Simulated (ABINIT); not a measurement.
## TiSi: single point with PBE

Crystal: TiSi.

```
Ti Si
1.0
     1.81618   -2.11762    0.00000
     1.81618    2.11762    0.00000
     0.00000    0.00000    3.80393
Ti Si
1 1
Direct
  0.50000 0.50000 0.00000
  0.00000 0.00000 0.50000
```

The cell comes from a database or a generator and needn't be the stable form of this composition.

```json
{"Program": "ABINIT 10.8.3 (patched build)", "Task": "single point", "Functional": "PBE", "Potentials or basis": "JTH PAW PBE v2.0", "Cutoff": "408 eV", "k mesh": "10 × 10 × 7", "Occupations": "fermi-dirac, width 0.05 eV", "Spin": "no spin polarisation", "Fine-grid cutoff": "816.342 eV"}
```

The pressure is 0.3 GPa and the band gap on the k mesh is none (metal or under the smearing width). The valence electrons inside the program's atomic spheres are Ti 10.29; Si 1.52.

Stress tensor (GPa, compression positive):
```
-0.10  0.00  0.00
 0.00  0.19  0.00
 0.00  0.00  0.75
```

Levels at points of the mesh, in eV from the Fermi level:
| k point | band 6 | band 7 | band 8 | band 9 | band 10 | band 11 |
| --- | --- | --- | --- | --- | --- | --- |
| (0.00, 0.00, 0.00) | -2.37 | -1.65 | -1.10 | 1.70 | 2.37 | 2.94 |
| (0.50, 0.00, 0.00) | -6.30 | -2.83 | -0.81 | 1.70 | 2.36 | 4.25 |
| (0.50, 0.50, 0.00) | -3.72 | -1.50 | -1.22 | -0.81 | -0.27 | 2.88 |

Run time: 39 s on 1 thread of Arm Neoverse V2 (shared host), peak memory 0.11 GiB.
